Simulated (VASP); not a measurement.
# CsH (Pm-3m) in VASP: equation of state, part 2 of 2

VASP 6.6.1.

### Step 7. Equation of state, PBE, 29.51 Å³/atom (volume scaled by 1.06)

File INCAR:

```
SYSTEM = CsH
  PREC = Accurate
  ENCUT = 520
  EDIFF = 1E-7
  ISMEAR = -1
  SIGMA = 0.05
  LREAL = .False.
  LASPH = .True.
  NELM = 100
  ALGO = Normal
  ISIF = 2
  LWAVE = .False.
  LCHARG = .False.
  GGA = PE
  NBANDS = 12
```

File KPOINTS:

```
regular mesh
0
Gamma
  7 7 7
  0 0 0
```

File POSCAR:

```
CsH
1.0
    3.8932983086      0.0000000000      0.0000000000
    0.0000000000      3.8932983086      0.0000000000
    0.0000000000      0.0000000000      3.8932983086
Cs H
1 1
Direct
    0.0000000000      0.0000000000      0.0000000000
    0.5000000000      0.5000000000      0.5000000000
```

Potentials or basis: VASP PAW PBE potentials, release 64 (Cs_sv, H).

Run with:

```
cat potpaw_PBE.64/Cs_sv/POTCAR potpaw_PBE.64/H/POTCAR > POTCAR
mpirun -np 1 vasp_std > vasp.out
```

OUTCAR:

```text
SYSTEM = CsH
   PREC = Accurate
   ENCUT = 520
   EDIFF = 1E-7
   ISMEAR = -1
   LREAL = .False.
   LASPH = .True.
   NELM = 100
   ISIF = 2
   GGA = PE

 ion  position               nearest neighbor table
   1  0.000  0.000  0.000-
   2  0.500  0.500  0.500-

  LATTYP: Found a simple cubic cell.
 ALAT       =     3.8932983086

  Lattice vectors:

 A1 = (   3.8932983086,   0.0000000000,   0.0000000000)
 A2 = (   0.0000000000,   3.8932983086,   0.0000000000)
 A3 = (   0.0000000000,   0.0000000000,   3.8932983086)

Analysis of symmetry for initial positions (statically):
=====================================================================
 Subroutine PRICEL returns:
 Original cell was already a primitive cell.

 Routine SETGRP: Setting up the symmetry group for a
 simple cubic supercell.

 Subroutine GETGRP returns: Found 48 space group operations
 (whereof 48 operations were pure point group operations)
 out of a pool of 48 trial point group operations.

The static configuration has the point symmetry O_h .

Analysis of symmetry for dynamics (positions and initial velocities):
=====================================================================
 Subroutine PRICEL returns:
 Original cell was already a primitive cell.

 Routine SETGRP: Setting up the symmetry group for a
 simple cubic supercell.

 Subroutine GETGRP returns: Found 48 space group operations
 (whereof 48 operations were pure point group operations)
 out of a pool of 48 trial point group operations.

The dynamic configuration has the point symmetry O_h .

 Subroutine INISYM returns: Found 48 space group operations
 (whereof 48 operations are pure point group operations),
 and found     1 'primitive' translations

[... 111 lines left out ...]
  Fermi-wavevector in a.u.,A,eV,Ry     =   0.905921  1.711943 11.166212  0.820693
  Thomas-Fermi vector in A             =   2.029547
   LORBIT       =      0    0 simple, 1 ext, 2 COOP (PROOUT), +10 PAW based schemes
   GGA     = PE    functional components
   LHFCALC =     F    Hartree Fock is set to
   AEXX    =    0.0000 exact exchange contribution
   IVDW    =     0    specifies the selected vdW correction
   LEPSILON=     F    determine dielectric tensor
   LRPA    =     F    only Hartree local field effects (RPA)
 non-spin polarized calculation
  energy-cutoff  :      520.00
  volume of cell :       59.01
 maximum number of plane-waves:      1600
 NGX is ok and might be reduce to    30
   NGX = 15   NGY = 15   NGZ = 15

 number of electron      10.0000000 magnetization

 Free energy of the ion-electron system (eV)
  ---------------------------------------------------
  ext. energy  EPLUGINS =         0.00000000
  ---------------------------------------------------
  free energy    TOTEN  =        -4.44655990 eV

  energy without entropy =       -4.44655990  energy(sigma->0) =       -4.44655990

 E-fermi :   1.2731     XC(G=0):  -7.7103

 val. band max:        0.2708777205   @ k =   0.4286   0.4286   0.4286
 cond. band min:       3.1680806967   @ k =   0.4286   0.0000   0.0000
 fundamental gap:      2.8972029762
 Fermi energy:         1.2730645117

 k-point     1 :       0.0000    0.0000    0.0000
  band No.  band energies     occupation
      1     -21.3845      2.00000
      2      -7.5645      2.00000
      3      -7.5645      2.00000
      4      -7.5645      2.00000
      5      -1.4347      2.00000
      6       3.8415      0.00000
      7       3.8415      0.00000
      8       7.1956      0.00000
      9       9.5279      0.00000
     10       9.5279      0.00000
     11       9.5279      0.00000
     12      10.5532      0.00000
[... 271 lines left out ...]
 k-point    20 :       0.4286    0.4286    0.4286
  band No.  band energies     occupation
      1     -21.0385      2.00000
      2      -8.3941      2.00000
      3      -8.3820      2.00000
      4      -8.3820      2.00000
      5       0.2709      2.00000
      6       3.4350      0.00000
      7       3.4350      0.00000
      8       3.8873      0.00000
      9      10.0059      0.00000
     10      10.0059      0.00000
     11      10.5404      0.00000
     12      13.1140      0.00000

------------------------ aborting loop because EDIFF is reached ----------------------------------------

  FORCE on cell =-STRESS in cart. coord.  units (eV):
  Direction    XX          YY          ZZ          XY          YZ          ZX
  --------------------------------------------------------------------------------------
  -------------------------------------------------------------------------------------
  Total       -0.1120042     -0.1120042     -0.1120042      0.0000000      0.0000000     -0.0000000
  in kB       -3.0408281     -3.0408281     -3.0408281      0.0000000      0.0000000     -0.0000000
  external PRESSURE =      -3.0408281 kB  Pullay stress =       0.0000000 kB

 VOLUME and BASIS-vectors are now :
 -----------------------------------------------------------------------------
  energy-cutoff  :      520.00
  volume of cell :       59.01
      direct lattice vectors                 reciprocal lattice vectors
     3.893298309  0.000000000  0.000000000     0.256851626  0.000000000  0.000000000
     0.000000000  3.893298309  0.000000000     0.000000000  0.256851626  0.000000000
     0.000000000  0.000000000  3.893298309     0.000000000  0.000000000  0.256851626

 POSITION                                       TOTAL-FORCE (eV/Angst)
 -----------------------------------------------------------------------------------
      0.00000      0.00000      0.00000         0.000000      0.000000      0.000000
      1.94665      1.94665      1.94665         0.000000      0.000000      0.000000
 -----------------------------------------------------------------------------------
    total drift:                                0.000000     -0.000000     -0.000000

  FREE ENERGIE OF THE ION-ELECTRON SYSTEM (eV)
  ---------------------------------------------------
  free  energy   TOTEN  =        -4.4465598987 eV

  energy  without entropy=       -4.4465598986  energy(sigma->0) =       -4.44655990
```

OSZICAR:

```text
N       E                     dE             d eps       ncg     rms          rms(c)
DAV:   1     0.462408907824E+02    0.46241E+02   -0.41487E+03   480   0.690E+02
DAV:   2    -0.160560775008E+01   -0.47846E+02   -0.44350E+02   624   0.115E+02
DAV:   3    -0.517805617020E+01   -0.35724E+01   -0.35642E+01   580   0.345E+01
DAV:   4    -0.520521402945E+01   -0.27158E-01   -0.27157E-01   548   0.344E+00
DAV:   5    -0.520530521928E+01   -0.91190E-04   -0.91190E-04   604   0.215E-01    0.350E+00
DAV:   6    -0.456925558308E+01    0.63605E+00   -0.62786E-01   540   0.274E+00    0.141E+00
DAV:   7    -0.443482541777E+01    0.13443E+00   -0.58117E-01   552   0.259E+00    0.600E-01
DAV:   8    -0.445376391724E+01   -0.18938E-01   -0.64866E-02   496   0.930E-01    0.372E-01
DAV:   9    -0.444653167639E+01    0.72322E-02   -0.12268E-02   572   0.387E-01    0.704E-02
DAV:  10    -0.444654661459E+01   -0.14938E-04   -0.13751E-03   528   0.140E-01    0.206E-02
DAV:  11    -0.444655423239E+01   -0.76178E-05   -0.38743E-05   588   0.300E-02    0.121E-02
DAV:  12    -0.444655986118E+01   -0.56288E-05   -0.72489E-06   564   0.118E-02    0.979E-03
DAV:  13    -0.444655964660E+01    0.21457E-06   -0.48167E-06   512   0.746E-03    0.140E-03
DAV:  14    -0.444655978793E+01   -0.14133E-06   -0.19325E-07   596   0.197E-03    0.911E-04
DAV:  15    -0.444655990488E+01   -0.11695E-06   -0.46379E-08   476   0.111E-03    0.468E-04
DAV:  16    -0.444655989870E+01    0.61784E-08   -0.10747E-08   276   0.302E-04
   1 F= -.44465599E+01 E0= -.44465599E+01  d E =-.999764E-10
```

stdout:

```text
POSCAR found type information on POSCAR CsH
 POSCAR found :  2 types and       2 ions
 scaLAPACK will be used
 LDA part: xc-table for (Slater+PW92), standard interpolation
 POSCAR, INCAR and KPOINTS ok, starting setup
 FFT: planning ... GRIDC
 FFT: planning ... GRID_SOFT
 FFT: planning ... GRID
 WAVECAR not read
 entering main loop
```

Run time: 8 s. Hardware: 1 thread of Intel Xeon 6975P-C (Granite Rapids), shared host; peak memory 0.16 GiB.

Results:

| Quantity | Value |
| --- | --- |
| Free energy | -4.4466 eV |
| Pressure | -0.3 GPa |
| Band gap on the k mesh | 2.90 eV, indirect (least direct gap 3.10 eV) |

Caveat: spin-orbit coupling is left out, which moves the levels of the heavy elements; an odd mesh through Γ misses points on the zone boundary, where band edges often lie.

### Step 8. Equation of state, PBE

No new run: the results of the series are fitted here.

What came out:

```yaml
Equilibrium_volume: 28.81 Å³/atom
Bulk_modulus: 11.8 GPa
Pressure_derivative_of_the_bulk_modulus: 4.4
```

Energy against volume, from the lowest point:
| volume (Å³/atom) | energy (meV/atom) |
| --- | --- |
| 26.166 | 10.62 |
| 26.723 | 6.37 |
| 27.280 | 3.29 |
| 27.837 | 1.27 |
| 28.393 | 0.21 |
| 28.950 | 0.00 |
| 29.507 | 0.57 |

Spin-orbit coupling is left out, which matters for the levels of Cs.
